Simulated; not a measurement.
Ca3Mn2O7 (I4/mmm)

The calculation used an electronic-structure code, DFT PBE+U, scalar-relativistic, plane waves, PAW.

Settings: cutoff 420 eV, Γ-centred mesh 14×14×14 on the computed 12-atom cell, Gaussian smearing of 0.10 eV; U_eff Mn 3.90 eV on the d shells (Löwdin-orthogonalised atomic orbitals); collinear spin from starting moments 0 0 0 2.9 2.9 0 0 0 0 0 0 0 μB.

The structure is relaxed at this level of theory with its symmetry kept. Whether it is the stable form of this composition wasn't checked.

```cif
data_structure
_symmetry_space_group_name_H-M 'I4/mmm'
_symmetry_Int_Tables_number 139
_cell_length_a 3.7778
_cell_length_b 3.7778
_cell_length_c 19.3325
_cell_angle_alpha 90.000
_cell_angle_beta 90.000
_cell_angle_gamma 90.000
_cell_volume 275.91
loop_
_atom_site_label
_atom_site_type_symbol
_atom_site_symmetry_multiplicity
_atom_site_Wyckoff_symbol
_atom_site_fract_x
_atom_site_fract_y
_atom_site_fract_z
_atom_site_occupancy
Ca1 Ca 4 e 0.00000 0.00000 0.31605 1
Ca2 Ca 2 b 0.50000 0.50000 0.00000 1
Mn1 Mn 4 e 0.00000 0.00000 0.10022 1
O1 O 2 a 0.00000 0.00000 0.00000 1
O2 O 8 g 0.00000 0.50000 0.09816 1
O3 O 4 e 0.00000 0.00000 0.19812 1
```

(1) Density of states at the Fermi level?

(2) Löwdin character within 0.5 eV of the Fermi level?

(3) Total moment?

(4) Site moments (μB; atoms counted from 1 over the whole cell)?

The state reached may not be the lowest one. The run saw a state lower than the one given here. Moments started parallel, and an antiferromagnetic order may lie lower.

Only this magnetic start was tried.

## Answers

(1) 0.82 states/eV per cell.

(2) O 2p 87 %, Mn 3d 10 %.

(3) 6.10 μB per cell.

(4) Mn (atom 4) 2.63, Mn (atom 5) 2.63.

Cost: 1 run of about 12 core-minutes, on Intel Xeon 6975P-C (Granite Rapids) (shared hosts).